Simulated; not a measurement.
# Te2Pd (Merenskyite) (P-3m1): further runs

One crystal, Te2Pd (Merenskyite), is run at these levels: LDA; tasks: band structure, phonons.

Program: an electronic-structure code. These are calculated values, not measurements. Logs are shortened: lines on timing, memory, paths and dates and some standing lists are left out, and cuts for length are marked.

## 1. Starting point

The structure is trigonal, space group P-3m1 (No. 164). Conventional cell: a = 4.037 Å, b = 4.037 Å, c = 5.126 Å, α = 90.00°, β = 90.00°, γ = 120.00°. Around Te (site symmetry 3m) lie 3 Pd at 2.66 Å. Around Pd (site symmetry -3m) lie 6 Te at 2.66 Å.

## 2. Band structure, LDA

The input, input.yaml:

```yaml
crystal:
  lattice:
    - [4.0365, 0.0, 0.0]
    - [-2.01825, 3.4957115424, 0.0]
    - [0.0, 0.0, 5.1262]
  atoms:
    - { symbol: Te, position: [0.6666666667, 0.3333333333, 0.75] }
    - { symbol: Te, position: [0.3333333333, 0.6666666667, 0.25] }
    - { symbol: Pd, position: [0.0, 0.0, 0.0] }
kpoints:
  mp_grid: { grid: [8, 8, 5] }
  band_path:
    path:
      - [0.0, 0.0, 0.0]
      - [0.5, 0.0, 0.0]
      - [0.3333333333, 0.3333333333, 0.0]
      - [0.0, 0.0, 0.0]
      - [0.0, 0.0, 0.5]
      - [0.5, 0.0, 0.5]
      - [0.3333333333, 0.3333333333, 0.5]
      - [0.0, 0.0, 0.5]
    npoints: 6
scf:
  occupations: { method: fermi_dirac, width: 0.05 }
hamiltonian:
  xc: lda
  pseudopotentials: { kind: all_electron, lapw: { basis_error: 0.002 } }
output:
  forces: true
  stress: true
  eigenvalues: true
```

Potentials or basis: all-electron LAPW, scalar-relativistic.

Run with:

```sh
$ dft run input.yaml --threads 2 --pin off --max-ram 6144MiB --backend cpu --events-out ev --progress --plain --runs-dir out
```

Log:

```text
Warning: RAYON_NUM_THREADS=2 ignored (pool sized by the plan → 2); use --threads N
LAPW: plane waves up to 8.347 Å⁻¹, error target 2.0e-3 eV per atom; small_component_spin mean_spin; Pd in spheres of 1.333 Å, 28 of its electrons in bands, Dirac shells []; Te in spheres of 1.326 Å, 24 of its electrons in bands, Dirac shells [] (how accurate: hamiltonian.pseudopotentials.lapw.basis_error, Limitations)
Engine: dft, x86_64-unknown-linux-gnu
Pseudopotentials: kind: all_electron
Pseudopotential: Te, LAPW, valence charge 24, lapw/all_electron/scalar/gaussian/Te, Koelling and Harmon's equation, gaussian nucleus
Pseudopotential: Pd, LAPW, valence charge 28, lapw/all_electron/scalar/gaussian/Pd, Koelling and Harmon's equation, gaussian nucleus
Functional definition: SPW92
  exchange = slater_x
  correlation = pw_c
Crystal: 3 atoms, lattice volume = 72.333 Å³
Basis set: ecut = 265.4518437915244 eV, 745 PW (Γ), exchange–correlation at level 2
Bands: 46, of which v1, the nominal top of the filled ones, is band 38 counted from 1 (37 counted from 0)
Symmetry: 12 space group operations
Space group: P-3m1 (ITA 164), of the structure as read, at distance tolerance 4.2e-5 Å
k-points: 40 of 320
Non-local potential: Te, projectors of the file, none
Non-local potential: Pd, projectors of the file, none
Initial density: superposition of atomic densities (chi_scale 0.1, normalization cell, long waves kept (reshape's long-wave potential 0.00 eV rms))
Initial wavefunctions: plane waves of lowest kinetic energy (no species holds an atomic orbital)
Functional: x = slater, c = lda
iter 1 solved again at ethr=9.03e-3 eV; its pass at ethr=1.00e-1 eV (dr2=6.86e0 eV) is discarded
SCF iter   1: F=—  HF=-506646.172273 eV  |F-HF|=—  |Δ(HF+E_count)|=         —  Δρ=6.87e-2  dr2=6.86e0  ethr=9.03e-3  ⟨swp⟩=2.0  Hψ=11870  notcnv=0
preconditioner: auto → LDOS  [insulator: Δε(μ)=0.289 eV  Ē_g=10.239 eV  σ=0.050 eV  W_gap=0.66  n_scr=22 (ndim 8)  ℏωp=20.5 eV  f_vac=0.051  D(μ)=0.70/eV (n_scr^D=2)  ε∞_Penn≈5.0  β→1.0]
SCF iter   2: F=—  HF=-506647.154478 eV  |F-HF|=—  |Δ(HF+E_count)|=   9.82e-1  Δρ=4.74e-2  dr2=3.29e0  ethr=9.03e-3  ⟨swp⟩=2.9  Hψ=5353  notcnv=0
iter 3 solved again at ethr=3.67e-4 eV; its pass at ethr=4.33e-3 eV (dr2=2.79e-1 eV) is discarded
SCF iter   3: F=—  HF=-506643.295644 eV  |F-HF|=—  |Δ(HF+E_count)|=    3.86e0  Δρ=1.24e-2  dr2=2.78e-1  ethr=3.67e-4  ⟨swp⟩=2.0  Hψ=8829  notcnv=0
SCF iter   4: F=—  HF=-506643.214664 eV  |F-HF|=—  |Δ(HF+E_count)|=         —  Δρ=4.74e-3  dr2=3.92e-2  ethr=3.66e-4  ⟨swp⟩=2.0  Hψ=5320  notcnv=0
the basis was enlarged: its passes take 208.3 KiB over the memory plan, 2 of 2 planned eigensolver slots
SCF iter   5: F=—  HF=-506643.205209 eV  |F-HF|=—  |Δ(HF+E_count)|=   9.46e-3  Δρ=1.99e-3  dr2=5.71e-3  ethr=5.15e-5  ⟨swp⟩=2.0  Hψ=5437  notcnv=0
SCF iter   6: F=—  HF=-506643.203435 eV  |F-HF|=—  |Δ(HF+E_count)|=   1.77e-3  Δρ=1.07e-3  dr2=1.99e-3  ethr=7.51e-6  ⟨swp⟩=2.0  Hψ=5203  notcnv=0
SCF iter   7: F=—  HF=-506643.202836 eV  |F-HF|=—  |Δ(HF+E_count)|=   5.99e-4  Δρ=3.09e-4  dr2=1.56e-4  ethr=2.62e-6  ⟨swp⟩=2.0  Hψ=5201  notcnv=0
SCF iter   8: F=—  HF=-506643.202781 eV  |F-HF|=—  |Δ(HF+E_count)|=   5.51e-5  Δρ=2.91e-5  dr2=1.86e-6  ethr=2.05e-7  ⟨swp⟩=2.0  Hψ=5199  notcnv=0
SCF iter   9: F=-506643.202781 eV  HF=-506643.202781 eV  |F-HF|=3.55e-8  |Δ(HF+E_count)|=   6.76e-7  Δρ=6.59e-6  dr2=3.71e-8  ethr=2.45e-9  ⟨swp⟩=2.0  Hψ=5199  notcnv=0
SCF 1 converged in 9 iterations: F = -506643.202781 eV  dr2 = 3.71e-8
NSCF: frozen V_eff on 43 k-points
SCF converged after 9 iterations
Free energy (F): -506643.202781 eV
Harris-Foulkes:  -506643.202781 eV  (|F-HF|=3.55e-8)
Internal energy: -506643.187932 eV  (E = F + TS)
E sigma→0 (E₀):  -506643.195356 eV
Entropy (-TS):   -0.014848 eV (-4.949 meV/atom)
Fermi energy:    15.058444 eV
--- Per-component energies (eV) ---
  E_band       = -5400.784421
  E_kinetic    = 533211.052778
  E_xc         = -13068.075630
  E_electrostatic = -1026786.165080  (all electrons and nuclei)
  E_smearing   = -0.014848  (= −TS)
  E_closure    = 0.000000  (closes the sum)
  E_atoms      = -506629.443601  (free atoms, spherical and without spin; not in F)
  Σ components = -506643.202781   (vs F -506643.202781, Δ=0.00e0)
  Basis errors (estimates in eV, not in F): energy 8.4e-4 per atom: plane waves 7.4e-4 (4.2e-4 summed), levels above the bands 2.9e-70, relativity 1.0e-8, radial functions 1.0e-4, core shells 1.5e-7; eigenvalues (radial functions only) 3.0e-6; not estimated: angular momenta, meshes, grids; target (lapw.basis_error) 2.0e-3; muffin-tin radii Pd 1.333 Å, Te 1.326 Å
--- Forces (eV/Å), atoms counted from 1 ---
  atom   1  Te    -0.00000000    -0.00000000    -0.55939329
  atom   2  Te     0.00000000     0.00000000     0.55939329
  atom   3  Pd     0.00000000     0.00000000     0.00000000
  max |Σ_I F_I| component: 1.11e-16 eV/Å
--- Stress (GPa, compression-positive) ---
        0.402127      -0.000000      -0.000000
       -0.000000       0.402127       0.000000
        0.000000       0.000000       0.245153
  P = ⅓ Tr σ = 0.3498 GPa (3.498 kbar)
--- Band table (eV; the first three rows and the last of 40) ---
  k-point 0: bands = ["-310.7920", "-310.7920", "-310.7358", "-310.7358", "-310.7222", "-144.3564", "-144.3564", "-94.5925", "-94.5922", "-94.5651", "-94.5651", "-94.5650", "-94.5650", "-70.1436", "-35.9986", "-35.9986", "-35.8724", "-22.1883", "-22.1883", "-22.1811", "-22.1758", "-22.1632", "-22.1632", "-22.1537", "-22.1537", "-22.1506", "-22.1506", "1.2809", "4.6550", "8.8017", "9.5792", "9.5792", "11.3851", "11.3851", "12.6548", "14.8354", "14.8354", "15.8988", "15.8988", "16.7840", "18.0235", "20.1388", "21.3583", "21.3583", "24.5486", "24.8133"]
  k-point 1: bands = ["-310.7920", "-310.7920", "-310.7358", "-310.7358", "-310.7222", "-144.3564", "-144.3564", "-94.5924", "-94.5922", "-94.5651", "-94.5651", "-94.5650", "-94.5650", "-70.1436", "-35.9986", "-35.9986", "-35.8724", "-22.1864", "-22.1864", "-22.1805", "-22.1763", "-22.1667", "-22.1667", "-22.1540", "-22.1540", "-22.1488", "-22.1488", "1.4655", "4.0983", "9.4894", "9.6079", "9.6079", "11.3745", "11.3745", "12.7127", "14.5542", "14.5542", "15.9352", "16.2844", "16.2844", "18.3543", "20.6519", "21.0141", "21.0141", "23.7380", "23.7380"]
  k-point 2: bands = ["-310.7920", "-310.7920", "-310.7358", "-310.7358", "-310.7222", "-144.3564", "-144.3564", "-94.5924", "-94.5923", "-94.5651", "-94.5651", "-94.5650", "-94.5650", "-70.1436", "-35.9986", "-35.9986", "-35.8724", "-22.1811", "-22.1811", "-22.1792", "-22.1775", "-22.1737", "-22.1737", "-22.1541", "-22.1541", "-22.1469", "-22.1469", "1.9540", "3.1563", "9.6556", "9.6556", "10.5978", "11.3592", "11.3592", "12.9741", "14.2405", "14.2405", "14.4848", "16.8151", "16.8151", "19.2961", "20.5186", "20.5186", "21.1709", "22.8235", "22.8235"]
  k-point 39: bands = ["-310.7920", "-310.7920", "-310.7358", "-310.7358", "-310.7222", "-144.3564", "-144.3564", "-94.5923", "-94.5923", "-94.5651", "-94.5651", "-94.5651", "-94.5650", "-70.1435", "-36.0009", "-36.0002", "-35.8722", "-22.1840", "-22.1837", "-22.1816", "-22.1720", "-22.1692", "-22.1688", "-22.1521", "-22.1506", "-22.1505", "-22.1474", "3.4193", "3.5347", "9.0410", "9.3446", "10.2317", "10.8562", "11.1992", "11.5545", "11.7407", "12.3586", "12.6543", "16.8035", "17.3391", "21.2513", "21.6042", "22.6821", "22.9225", "23.6373", "24.1280"]
```

It took 42 s on 2 threads of Intel Xeon at 2.50GHz (Skylake/Cascade Lake), shared host; peak memory 0.48 GiB.

Results:

```
Free energy             : -506643.2028 eV
Pressure                : 0.3 GPa
Largest force           : 0.559 eV/Å
Band gap along the path : none (metal or under the smearing width)
```

Forces on the atoms (eV/Å):
```
Te   0.000  0.000 -0.559
Te   0.000  0.000  0.559
Pd   0.000  0.000  0.000
```

Levels at the corners of the path, in eV from the Fermi level:
```csv
point,band 34,band 35,band 36,band 37,band 38,band 39,band 40,band 41,band 42,band 43
Γ,-3.67,-2.40,-0.22,-0.22,0.84,0.84,1.73,2.97,5.08,6.30
M,-3.49,-3.40,-3.26,-3.01,-2.54,0.13,2.36,3.73,5.83,6.29
K,-4.17,-3.56,-1.87,-1.87,-1.63,-0.38,-0.38,3.90,6.67,7.63
Γ,-3.67,-2.40,-0.22,-0.22,0.84,0.84,1.73,2.97,5.08,6.30
A,-3.70,-1.94,-0.93,-0.86,-0.86,1.85,1.85,4.52,5.37,5.37
L,-3.51,-3.40,-3.05,-2.29,-0.39,0.39,1.23,4.72,5.11,7.01
H,-3.92,-3.73,-3.43,-2.73,-2.73,2.40,2.40,7.11,7.26,7.26
A,-3.70,-1.94,-0.93,-0.86,-0.86,1.85,1.85,4.52,5.37,5.37
```

Caveat: spin-orbit coupling is left out, which moves the levels of the heavy elements; the cell's inner coordinates are idealised or old, which leaves forces on the atoms.

## 3. Phonons, LDA

The input, input.yaml:

```yaml
crystal:
  lattice:
    - [4.0365, 0.0, 0.0]
    - [-2.01825, 3.4957115424, 0.0]
    - [0.0, 0.0, 5.1262]
  atoms:
    - { symbol: Te, position: [0.6666666667, 0.3333333333, 0.75] }
    - { symbol: Te, position: [0.3333333333, 0.6666666667, 0.25] }
    - { symbol: Pd, position: [0.0, 0.0, 0.0] }
kpoints:
  mp_grid: { grid: [6, 6, 4] }
scf:
  occupations: { method: fermi_dirac, width: 0.05 }
hamiltonian:
  xc: lda
  pseudopotentials: { kind: all_electron, lapw: { basis_error: 0.002 } }
output: {}
phonons:
  method: fd
  supercell: [1, 1, 1]
```

Potentials or basis: all-electron LAPW, scalar-relativistic.

Run with:

```sh
$ dft run input.yaml --threads 2 --pin off --max-ram 6144MiB --backend cpu --events-out ev --progress --plain --runs-dir out
```

Log:

```text
Warning: RAYON_NUM_THREADS=2 ignored (pool sized by the plan → 2); use --threads N
LAPW: plane waves up to 8.657 Å⁻¹, error target 2.0e-3 eV per atom; small_component_spin mean_spin; Pd in spheres of 1.290 Å, 28 of its electrons in bands, Dirac shells []; Te in spheres of 1.289 Å, 24 of its electrons in bands, Dirac shells [] (how accurate: hamiltonian.pseudopotentials.lapw.basis_error, Limitations)
[... 7 set-up lines as earlier in the session ...]
[... 83 lines left out ...]
  k-point 1: bands = ["-310.7778", "-310.7778", "-310.7217", "-310.7217", "-310.7069", "-144.3627", "-144.3627", "-94.5977", "-94.5975", "-94.5719", "-94.5719", "-94.5718", "-94.5718", "-70.1310", "-35.9875", "-35.9875", "-35.8586", "-22.1911", "-22.1911", "-22.1855", "-22.1818", "-22.1741", "-22.1741", "-22.1608", "-22.1608", "-22.1547", "-22.1547", "1.5644", "3.8559", "9.6261", "9.6261", "9.7903", "11.3786", "11.3786", "12.7575", "14.4552", "14.4552", "15.5664", "16.4357", "16.4357", "18.5514", "20.8269", "20.8753", "20.8753", "23.4341", "23.4341"]
  k-point 2: bands = ["-310.7778", "-310.7778", "-310.7217", "-310.7217", "-310.7069", "-144.3627", "-144.3627", "-94.5976", "-94.5976", "-94.5718", "-94.5718", "-94.5718", "-94.5718", "-70.1310", "-35.9875", "-35.9875", "-35.8586", "-22.1839", "-22.1839", "-22.1839", "-22.1834", "-22.1828", "-22.1828", "-22.1608", "-22.1608", "-22.1532", "-22.1532", "2.1206", "2.9195", "9.6693", "9.6693", "10.8095", "11.3654", "11.3654", "13.1211", "14.1254", "14.1925", "14.1925", "16.9081", "16.9081", "19.5819", "20.4329", "20.4329", "21.1851", "22.5590", "22.7035"]
  k-point 23: bands = ["-310.7778", "-310.7778", "-310.7217", "-310.7217", "-310.7069", "-144.3627", "-144.3627", "-94.5976", "-94.5976", "-94.5718", "-94.5718", "-94.5718", "-94.5718", "-70.1309", "-35.9894", "-35.9894", "-35.8583", "-22.1896", "-22.1896", "-22.1831", "-22.1820", "-22.1739", "-22.1739", "-22.1585", "-22.1573", "-22.1573", "-22.1546", "3.5051", "3.5051", "9.2282", "9.2282", "10.0838", "11.1402", "11.1402", "11.3298", "11.6378", "12.3335", "12.3335", "17.4622", "17.4622", "22.1658", "22.3146", "22.3146", "22.3475", "23.9247", "24.0732"]
--- Phonons: 3 displaced members + reference (amplitude 0.01 Å, Σ member SCF iterations 18) ---
  symmetry images taken by strict's conditions (phonons.symmetry_images: auto; settled by no image being taken that strict refuses)
  ASR residual: 5.648e-4 → 0.000e0 eV/Å²; symmetrization residual: 9.631e-5 eV/Å²
  largest component of a force at the reference: 5.7e-1 eV/Å
  ASR residual per site (eV/Å²): 1.36e-4 1.36e-4 5.65e-4
  Γ frequencies (cm⁻¹): 0.00 0.00 0.00 85.51 85.51 150.20 179.85 198.50 198.50
  density of states and harmonic sums: on the 18×18×12 q-mesh, interpolated from the force constants of a 1×1×1 supercell (no non-analytic term)
  largest difference from the sums on the solved wave vectors: F 5.78e-1 eV, S 8.29e-4 and C_V 2.51e-4 eV/K
  zero-point energy: 0.067067 eV/cell   skipped modes (ω ≤ 0): 57, of them read as no rigid motion or as one in doubt: 54 (8.282e-2 modes/cell left out, lowest -39.18 cm⁻¹)   left out of the sums: 9.29e-3 of the cell's modes: C_V's classical limit lies that fraction below 3 k_B per atom; for a crystal, a wire or a layer, F and S can be off by more, and a phonons.interpolated_qmesh denser along its periods is the remedy for the sampling
```

Run time: 2.5 min. Hardware: 2 threads of Intel Xeon at 2.50GHz (Skylake/Cascade Lake), shared host; peak memory 0.55 GiB.

Results:

```
Free energy                   : -506643.1976 eV
Largest force                 : 0.572 eV/Å
Band gap on the k mesh        : none (metal or under the smearing width)
Highest phonon frequency at Γ : 198 cm⁻¹
```

Forces on the atoms (eV/Å):
```
Te   0.000  0.000 -0.572
Te   0.000  0.000  0.572
Pd   0.000  0.000  0.000
```

Phonon frequencies in cm⁻¹ (negative: imaginary):
| q point | frequencies |
| --- | --- |
| (0.000, 0.000, 0.000) | 0 0 0 86 86 150 180 198 198 |

Caveat: the k mesh is thin for a metal, which can move the energy by tens of meV per atom; a metal's response needs a denser mesh; the cell's inner coordinates are idealised or old, which leaves forces on the atoms.
